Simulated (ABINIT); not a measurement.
TaSe2:

```
CELL_PARAMETERS angstrom
1.73590 1.00222 6.73927
-1.73590 1.00222 6.73927
0.00000 -2.00445 6.73927
ATOMIC_POSITIONS crystal
Ta 0.99994 0.99994 0.99994
Se 0.58417 0.58417 0.58417
Se 0.74889 0.74889 0.74889
```

Measurements of this composition are mostly on another form, of space group No. 194.

- Program: ABINIT 10.8.3 (patched build)
- Task: single point
- Functional: PBE
- Potentials or basis: JTH PAW PBE v2.0
- Cutoff: 517 eV
- k mesh: 9 × 9 × 9
- Occupations: fermi-dirac, width 0.05 eV
- Spin: no spin polarisation

On this cell: pressure 0.8 GPa; largest force 0.132 eV/Å; band gap on the k mesh none (metal or under the smearing width).

The same run follows on a disturbed copy (atoms moved at random, drawn with an rms of 0.05 Å):

```
CELL_PARAMETERS angstrom
1.73590 1.00222 6.73927
-1.73590 1.00222 6.73927
0.00000 -2.00445 6.73927
ATOMIC_POSITIONS crystal
Ta 0.00905 0.01219 0.98234
Se 0.57635 0.59049 0.58871
Se 0.75619 0.75336 0.73490
```

**Question.** What does the disturbed cell give?

**Answer.** The energy (extrapolated to zero smearing) moves by +10.1 meV/atom; pressure 2.1 GPa; largest force 0.695 eV/Å; band gap on the k mesh none (metal or under the smearing width).

Forces on the atoms (eV/Å):
```
Ta  -0.059 -0.550 -0.420
Se   0.117  0.390 -0.224
Se  -0.058  0.160  0.644
```

Stress tensor (GPa, compression positive):
```
 1.85  0.03 -0.64
 0.03  0.74 -0.87
-0.64 -0.87  3.71
```

Time and hardware: of two timed runs behind this (PBE single point; inputs of 3 atoms), the shorter took 5.7 min of wall time and the longer 24 min, on one thread of Arm Neoverse V1. Launch command: `abinit run.abi > log 2>&1`. The hosts were shared, so the times are rough.
